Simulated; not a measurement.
**TiS2: response to strain**

TiS2 is deformed so: zz strain of -2 %. What stress and forces result, by LAPW, PAW and all-electron datasets made for the crystal?

Computed with an electronic-structure code (DFT LDA, scalar-relativistic, unless a step's input says otherwise).

## Step 1: The starting structure

Symmetry: P-3m1, No. 164, trigonal system. The conventional cell has a = 3.412 Å, b = 3.412 Å, c = 5.695 Å, α = 90.00°, β = 90.00°, γ = 120.00°. Ti (site symmetry -3m) has 6 S at 2.43 Å as nearest neighbours. Around S (site symmetry 3m) lie 3 Ti at 2.43 Å.

As a file:

```cif
data_structure
_symmetry_space_group_name_H-M 'P-3m1'
_symmetry_Int_Tables_number 164
_cell_length_a 3.4120
_cell_length_b 3.4120
_cell_length_c 5.6950
_cell_angle_alpha 90.000
_cell_angle_beta 90.000
_cell_angle_gamma 120.000
_cell_volume 57.42
loop_
_atom_site_label
_atom_site_type_symbol
_atom_site_symmetry_multiplicity
_atom_site_Wyckoff_symbol
_atom_site_fract_x
_atom_site_fract_y
_atom_site_fract_z
_atom_site_occupancy
Ti1 Ti 1 a 0.00000 0.00000 0.00000 1
S1 S 2 d 0.33333 0.66667 0.25000 1
```

The file gives the conventional cell by its symmetry; the runs use the cell typed in the input.

Atoms are numbered in the order of the input: Ti1, S2, S3.

## Step 2: The deformed structure

Space group P-3m1 before, P-3m1 after.

## Step 3: Full-potential LAPW

input.yaml

```yaml
crystal:
  lattice:
    - [3.4120005726, 0.0, 0.0]
    - [-1.7060002863, 2.9548791736, 0.0]
    - [0.0, 0.0, 5.5811]
  atoms:
    - { symbol: Ti, position: [0.0, 0.0, 0.0] }
    - { symbol: S, position: [0.3333333333, 0.6666666667, 0.25] }
    - { symbol: S, position: [0.6666666667, 0.3333333333, 0.75] }
kpoints:
  mp_grid: { grid: [12, 12, 7] }
  band_path:
    path:
      - [0.0, 0.0, 0.0]
      - [0.5, 0.0, 0.0]
      - [0.3333333333, 0.3333333333, 0.0]
      - [0.0, 0.0, 0.0]
      - [0.0, 0.0, 0.5]
      - [0.5, 0.0, 0.5]
      - [0.3333333333, 0.3333333333, 0.5]
      - [0.0, 0.0, 0.5]
      - [0.5, 0.0, 0.5]
    npoints: 5
scf:
  occupations: { method: fermi_dirac, width: 0.05 }
hamiltonian:
  xc: lda
  pseudopotentials: { kind: all_electron, lapw: { basis_error: 0.001 } }
output:
  forces: true
  stress: true
  eigenvalues: true
```

On the command line:

```sh
$ dft run input.yaml --threads 1 --pin off --max-ram 4096MiB --backend cpu --events-out ev --progress --plain --runs-dir out
```

The program printed, shortened:

```text
LAPW: plane waves up to 8.168 Å⁻¹, error target 1.0e-3 eV per atom; small_component_spin mean_spin; S in spheres of 1.084 Å, 14 of its electrons in bands, Dirac shells []; Ti in spheres of 1.330 Å, 12 of its electrons in bands, Dirac shells []
[...]
Pseudopotentials: kind: all_electron
Pseudopotential: Ti, LAPW, valence charge 12, Koelling and Harmon's equation, gaussian nucleus
Pseudopotential: S, LAPW, valence charge 14, Koelling and Harmon's equation, gaussian nucleus
Functional definition: SPW92
[...]
Crystal: 3 atoms, lattice volume = 56.269 Å³
Basis set: ecut = 254.16839300595547 eV, 549 PW (Γ), exchange–correlation at level 2
Bands: 24, of which v1, the nominal top of the filled ones, is band 20 counted from 1 (19 counted from 0)
Symmetry: 12 space group operations
Space group: P-3m1 (ITA 164), of the structure as read, at distance tolerance 3.8e-5 Å
k-points: 112 of 1008
[...]
SCF iter   1: F=—  HF=-44849.408002 eV  |F-HF|=—  |Δ(HF+E_count)|=         —  Δρ=4.84e-2  dr2=1.66e0  ethr=4.15e-3  ⟨swp⟩=2.0  Hψ=19416  notcnv=0
[...]
the basis was enlarged: its passes take 162.5 KiB over the memory plan, 1 of 1 planned eigensolver slots
[...]
SCF iter   9: F=-44848.586619 eV  HF=-44848.586619 eV  |F-HF|=4.33e-8  |Δ(HF+E_count)|=   1.03e-7  Δρ=3.95e-6  dr2=1.92e-8  ethr=9.55e-10  ⟨swp⟩=2.0  Hψ=7665  notcnv=0
[...]
NSCF: frozen V_eff on 41 k-points
SCF converged after 9 iterations
Free energy (F): -44848.586619 eV
[...]
E sigma→0 (E₀):  -44848.584523 eV
Entropy (-TS):   -0.004192 eV (-1.397 meV/atom)
Fermi energy:    8.567921 eV
[...]
--- Forces (eV/Å), atoms counted from 1 ---
  atom   1  Ti    -0.00000000    -0.00000000     0.00000000
  atom   2  S     -0.00000000    -0.00000000    -0.11848435
  atom   3  S     -0.00000000     0.00000000     0.11848435
[...]
--- Stress (GPa, compression-positive) ---
       -5.477448       0.000000       0.000000
        0.000000      -5.477448      -0.000000
        0.000000      -0.000000      -2.474666
  P = ⅓ Tr σ = -4.4765 GPa (-44.765 kbar)
--- Band table (eV; the first three rows and the last of 112) ---
  k-point 0: bands = ["-195.5697", "-195.5697", "-141.2673", "-141.2673", "-141.2673", "-141.2673", "-141.2619", "-141.2619", "-48.4134", "-24.9671", "-24.9215", "-24.9215", "-5.2444", "-3.3954", "3.0932", "5.6691", "5.6691", "8.6409", "8.6409", "8.6949", "8.9884", "8.9884", "9.4806", "12.0995"]
[...]
```

Wall time 47 s (1 thread of Arm Neoverse V1, shared host); peak memory 0.54 GiB.

Result: pressure -4.48 GPa; no gap; largest force 0.118 eV/Å.

## Step 4: Frozen-core PAW

input.yaml

```yaml
crystal:
  lattice:
    - [3.4120005726, 0.0, 0.0]
    - [-1.7060002863, 2.9548791736, 0.0]
    - [0.0, 0.0, 5.5811]
  atoms:
    - { symbol: Ti, position: [0.0, 0.0, 0.0] }
    - { symbol: S, position: [0.3333333333, 0.6666666667, 0.25] }
    - { symbol: S, position: [0.6666666667, 0.3333333333, 0.75] }
kpoints:
  mp_grid: { grid: [12, 12, 7] }
scf:
  occupations: { method: fermi_dirac, width: 0.05 }
hamiltonian:
  xc: lda
  pseudopotentials: { kind: paw }
output:
  forces: true
  stress: true
  eigenvalues: true
  efg: { contact_densities: true }
  write_density: true
  write_potential: true
  elf: true
  volumetric_format: npy
```

On the command line:

```sh
$ dft run input.yaml --threads 1 --pin off --max-ram 4096MiB --backend cpu --events-out ev --progress --plain --runs-dir out
```

The program printed:

```text
Engine: dft
Pseudopotentials: kind: paw
Pseudopotential: Ti, paw, valence charge 12, recommended cutoff 420 eV (normal)
Pseudopotential: S, paw, valence charge 6, recommended cutoff 420 eV (normal)
Functional definition: SPW92
  exchange = slater_x
  correlation = pw_c
Crystal: 3 atoms, lattice volume = 56.269 Å³
Basis set: ecut = 420 eV, 1099 PW (Γ)
Bands: 16, of which v1, the nominal top of the filled ones, is band 12 counted from 1 (11 counted from 0)
Symmetry: 12 space group operations
Space group: P-3m1 (ITA 164), of the structure as read, at distance tolerance 3.8e-5 Å
k-points: 112 of 1008
Non-local potential: Ti, projectors of the file, l = 0: 3, l = 1: 2, l = 2: 3, l = 3: 1
Non-local potential: S, projectors of the file, l = 0: 2, l = 1: 2, l = 2: 2
PAW form: soft (Blöchl's): semilocal exchange-correlation on the pseudo side does not see the compensation charge
PAW frozen core: Ti, regenerated for the run's functional, and the local potential with it (the file was generated under x = pbe(κ = 0.804, μ = 0.2195149727645171), c = pbe(β = 0.06672455060314922))
PAW frozen core: S, regenerated for the run's functional, and the local potential with it (the file was generated under x = pbe(κ = 0.804, μ = 0.2195149727645171), c = pbe(β = 0.06672455060314922))
PAW one-centre angular grid: Ti, 590 points (default); XC on 64 Gauss nodes
PAW one-centre angular grid: S, 110 points (default); XC on 64 Gauss nodes
Initial density: superposition of atomic densities (neutral atoms: chi_scale 0, normalization atom), corrected by the library's trained network
Initial wavefunctions: pseudopotential atomic-orbital guess
Functional: x = slater, c = lda
SCF iter   1: F=—  HF=-4193.441756 eV  |F-HF|=—  |Δ(HF+E_count)|=         —  Δρ=6.85e-3  dr2=3.74e-2  ethr=1.77e-3  ⟨swp⟩=5.0  Hψ=9676  notcnv=0
preconditioner: auto → Kerker (q_TF=auto, 2.367 Å⁻¹)  [metal: Δε(μ)=0.031 eV  Ē_g=6.957 eV  σ=0.050 eV  W_gap=0.16  n_scr=10 (ndim 8)  ℏωp=19.8 eV  f_vac=0.008  D(μ)=0.54/eV (n_scr^D=2)]
SCF iter   2: F=—  HF=-4193.438221 eV  |F-HF|=—  |Δ(HF+E_count)|=   3.53e-3  Δρ=4.27e-3  dr2=1.51e-2  ethr=1.56e-4  ⟨swp⟩=1.0  Hψ=2688  notcnv=0
SCF iter   3: F=—  HF=-4193.436214 eV  |F-HF|=—  |Δ(HF+E_count)|=   2.01e-3  Δρ=3.23e-4  dr2=8.13e-5  ethr=6.31e-5  ⟨swp⟩=1.9  Hψ=2053  notcnv=0
SCF iter   4: F=—  HF=-4193.436212 eV  |F-HF|=—  |Δ(HF+E_count)|=   1.56e-6  Δρ=1.26e-4  dr2=1.68e-5  ethr=3.39e-7  ⟨swp⟩=2.1  Hψ=2653  notcnv=0
SCF iter   5: F=—  HF=-4193.436212 eV  |F-HF|=—  |Δ(HF+E_count)|=   5.58e-8  Δρ=3.82e-5  dr2=3.47e-6  ethr=6.99e-8  ⟨swp⟩=2.4  Hψ=2566  notcnv=0
SCF iter   6: F=-4193.436212 eV  HF=-4193.436212 eV  |F-HF|=3.98e-8  |Δ(HF+E_count)|=   3.36e-7  Δρ=7.95e-6  dr2=7.87e-8  ethr=4.17e-10  ⟨swp⟩=6.6  Hψ=11176  notcnv=0
SCF 1 converged in 6 iterations: F = -4193.436212 eV  dr2 = 7.87e-8
SCF converged after 6 iterations
Free energy (F): -4193.436212 eV
Harris-Foulkes:  -4193.436212 eV  (|F-HF|=3.98e-8)
Internal energy: -4193.432015 eV  (E = F + TS)
E sigma→0 (E₀):  -4193.434113 eV
Entropy (-TS):   -0.004197 eV (-1.399 meV/atom)
Fermi energy:    7.832856 eV
--- Per-component energies (eV) ---
  E_band       = -211.411709
  E_kinetic    = 485.881458
  E_local      = -1546.994600  (includes V_loc(G=0)·N_el)
  E_nonlocal   = 68.711887
  E_hartree    = 629.772866
  E_xc         = -289.897043
  E_vxc        = -298.023234  (∫ρ·V_xc dr)
  E_paw        = -2135.260796  (= ΣΔE_a)
  E_vpaw       = -180.539435  (= ΣTr[D̂ρ^β])
  E_aug_tail   = 0.000116  (compensation charges beyond the density's cutoff)
  E_ewald      = -1406.278248
  E_core_change = 0.632345  (= ΣΔE_core)
  E_smearing   = -0.004197  (= −TS)
  E_closure    = 0.000000  (closes the sum)
  Σ components = -4193.436212   (vs F -4193.436212, Δ=0.00e0)
--- Forces (eV/Å), atoms counted from 1 ---
  atom   1  Ti     0.00000000     0.00000000     0.00000000
  atom   2  S      0.00000000     0.00000000    -0.12141582
  atom   3  S      0.00000000    -0.00000000     0.12141582
  max |Σ_I F_I| component: 1.39e-17 eV/Å
--- Stress (GPa, compression-positive) ---
       -5.507811       0.000000       0.000000
        0.000000      -5.507811      -0.000000
        0.000000      -0.000000      -2.507600
  P = ⅓ Tr σ = -4.5077 GPa (-45.077 kbar)
--- PAW observables at the nuclei: V_zz in 10²¹ V/m², potentials from the cell's mean, atoms counted from 1 ---
  atom   1  Ti V_zz =    -2.091294   η = 0.0000   by run symmetry: allowed
            electrostatic potential = -2525.296105 V   contact ρ = 56420.507619 e/Å³
  atom   2  S  V_zz =    -0.838886   η = 0.0000   by run symmetry: allowed
            electrostatic potential = -1634.237887 V   contact ρ = 19606.416137 e/Å³
  atom   3  S  V_zz =    -0.838886   η = 0.0000   by run symmetry: allowed
            electrostatic potential = -1634.237887 V   contact ρ = 19606.416137 e/Å³
--- Band table (eV; the first three rows and the last of 112) ---
  k-point 0: bands = ["-49.1589", "-25.7078", "-25.6631", "-25.6631", "-5.9817", "-4.1318", "2.3588", "4.9340", "4.9340", "7.9058", "7.9058", "7.9602", "8.2522", "8.2522", "8.7448", "11.3631"]
  k-point 1: bands = ["-49.1589", "-25.7078", "-25.6631", "-25.6631", "-5.9259", "-4.2399", "2.5735", "4.9433", "4.9433", "7.4139", "7.8653", "7.8653", "8.2487", "8.2487", "9.0106", "11.4295"]
  k-point 2: bands = ["-49.1589", "-25.7079", "-25.6631", "-25.6631", "-5.7729", "-4.5042", "3.1498", "4.9649", "4.9649", "6.4562", "7.7786", "7.7786", "8.2389", "8.2389", "9.2564", "11.5796"]
  k-point 111: bands = ["-49.1444", "-25.7581", "-25.7581", "-25.6771", "-4.0203", "-4.0203", "3.3327", "3.3327", "3.9241", "4.8052", "5.6600", "5.6600", "8.8965", "9.2798", "9.2798", "11.5342"]
```

It took 9.2 s on 1 thread of Arm Neoverse V1, shared host; peak memory 0.41 GiB.

Read from it: pressure -4.51 GPa; no gap; largest force 0.121 eV/Å; Vzz Ti1 -2.09 (η = 0.00), S2 -0.84 (η = 0.00) (10²¹ V/m²).

Density in a lattice plane of the grid's cell (edges 3.41 and 5.58 Å, at 0.000 of the third edge), which holds Ti.

Ten even steps from ' ' (0.02 e/Å³) to '@' (10.10 e/Å³):
```
%%##==..              ..==##
==--..                  ..--
                            
                            
                            
                            
                            
                            
                            
                            
                            
                            
                            
                            
                            
                            
                            
==--..                  ..--
%%##==..              ..==##
@@%%++..              ..++%%
```
Columns run along the first of these edges and rows up along the second, over one cell in 14 and 20 even steps from the bottom left corner. Atoms in the plane (fractional): Ti at (0.00, 0.00).

ELF in the same plane.

Ten even steps from ' ' (0.00) to '@' (0.79):
```
--++##++..::--==--::..++##++
####**::::==**##**==::::**##
----::::==##%%@@%%##==::::--
    ..==##@@@@@@@@@@##==..  
  ..::++%%@@@@@@@@@@%%++::..
  ..::++##@@@@@@@@@@##++::..
    ..--**%%@@@@@@%%**--..  
      ..--++******++--..    
        ....::::::....      
                            
        ....::::::....      
      ..--++******++--..    
    ..--**%%@@@@@@%%**--..  
  ..::++##@@@@@@@@@@##++::..
  ..::++%%@@@@@@@@@@%%++::..
    ..==##@@@@@@@@@@##==..  
----::::==##%%@@%%##==::::--
####**::::==**##**==::::**##
--++##++..::--==--::..++##++
  ::##++....::::::....++##::
```
Columns run along the first of these edges and rows up along the second, over one cell in 14 and 20 even steps from the bottom left corner. Atoms in the plane (fractional): Ti at (0.00, 0.00).

Both are smooth fields of the valence electrons: close to the nuclei they are not physical.

Outside the cores ELF peaks at 0.91 beside S, off the lines to its neighbours, 0.8 Å from S; 0.88 on the S–Ti line, 0.8 Å from S.

(Continued in part 2 of 2.)
